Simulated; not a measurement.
**Rb, bcc: geometry optimisation**

The calculation used DFT, RPBE, plane waves (420 eV) with PAW, scalar-relativistic. (PAW data from PBE, frozen cores regenerated.)

k-point mesh 8×8×8, Fermi-Dirac smearing 0.1 eV, no spin polarisation. Cell and atoms relax.

Starting structure:

```yaml
crystal:
  lattice:
    - [-2.7925, 2.7925, 2.7925]
    - [2.7925, -2.7925, 2.7925]
    - [2.7925, 2.7925, -2.7925]
  atoms:
    - { symbol: Rb, position: [0.0, 0.0, 0.0] }
hamiltonian:
  xc: rpbe
  pseudopotentials:
    kind: paw
    paw:
      Rb: "pseudopotentials/Rb.paw"
basis:
  ecutwfc: 420
  fft_grid_basis: typed
kpoints:
  mp_grid: { grid: [8, 8, 8], shift: [0, 0, 0] }
magnetization:
  spin_polarized: false
scf:
  occupations: { method: fermi_dirac, width: 0.1 }
relax:
  max_steps: 60
  f_tol: 0.01
  cell: {}
```

Question: The pressure at the start is 0.5 GPa. By how much does the volume change?

Answer: From 87.10 to 101.57 Å³ per atom, 16.6 %. The final cell has a = 5.878 Å.

Question: How much energy does the relaxation gain?

Answer: 17.8 meV per atom.

This functional, with no dispersion term, lets the cell expand far past the measured one.

Cost: a run of the RPBE relaxation behind this took 3.6 s (wall time) on 4 threads (processor not recorded). The program was a development build.
